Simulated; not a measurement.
The system is NaCrO2.

```xyz
4
Lattice="1.4954 0.8634 5.2541 -1.4954 0.8634 5.2541 0.0000 -1.7267 5.2541" Properties=species:S:1:pos:R:3 pbc="T T T"
Cr    0.0000    0.0000    0.0000
Na    0.0000    0.0000    7.8812
O     0.0000    0.0000   11.5507
O     0.0000    0.0000    4.2116
```

The cell is a database's computed one.

```yaml
Program: an electronic-structure code
Task: relaxation of cell and atoms
Functional: RPBE
Dispersion: D4
Potentials_or_basis: built-in PAW
Cutoff: "420 eV (not typed: the program's choice for these potentials)"
k_mesh: 10 × 10 × 10
Occupations: fermi-dirac, width 0.05 eV
Spin: collinear spin, ferromagnetic start
Starting_moments: "[3.0, 0.0, 0.0, 0.0] μB"
```

At the start: volume 10.18 Å³/atom.

Question: How do energy, volume and symmetry change on relaxing?

Answer: It ends after 7 steps and the volume is 10.46 Å³/atom (+2.8 %); space group R-3m (No. 166, to 0.05 Å); moment 3.00 μB per cell.

The path:
```
step  energy change (eV)  largest force (eV/Å)  volume (Å³)
   1              0.0000                0.0198        40.70
   2             -0.0071                0.0013        41.26
   3             -0.0079                0.0019        41.76
   4             -0.0079                0.0005        41.78
   5             -0.0124                0.0014        41.78
   6             -0.0122                0.0002        41.85
   7             -0.0124                0.0003        41.85
```

Final structure:
```
Cr Na O
1.0
     1.50501    0.86892    5.33309
    -1.50501    0.86892    5.33309
     0.00000   -1.73784    5.33309
Cr Na O
1 1 2
Cartesian
  0.0000 0.0000 0.0000
  0.0000 0.0000 7.9996
  0.0000 0.0000 11.7122
  0.0000 0.0000 4.2871
```

Caveat: the plane-wave basis is chosen anew once the cell has moved, so the energies of steps on either side of that aren't comparable; the pressure holds a Pulay correction of +0.6 GPa for the finite cutoff; a cell with one magnetic atom can't hold antiferromagnetic order, which such compounds often take; the PAW data sets come from PBE, with cores solved anew for the run's functional, which leaves a small shift of forces and pressure.

The RPBE+D4 cell relaxation behind this (4 atoms in its input) took 32 s of wall time on 2 threads of Intel Xeon Platinum 8488C (Sapphire Rapids), with a peak memory of 0.51 GiB. The command was `dft run input.yaml --threads 2 --pin off --max-ram 5632MiB --backend cpu --events-out ev --progress --plain --runs-dir out`. The host was shared, and the program was a development build.
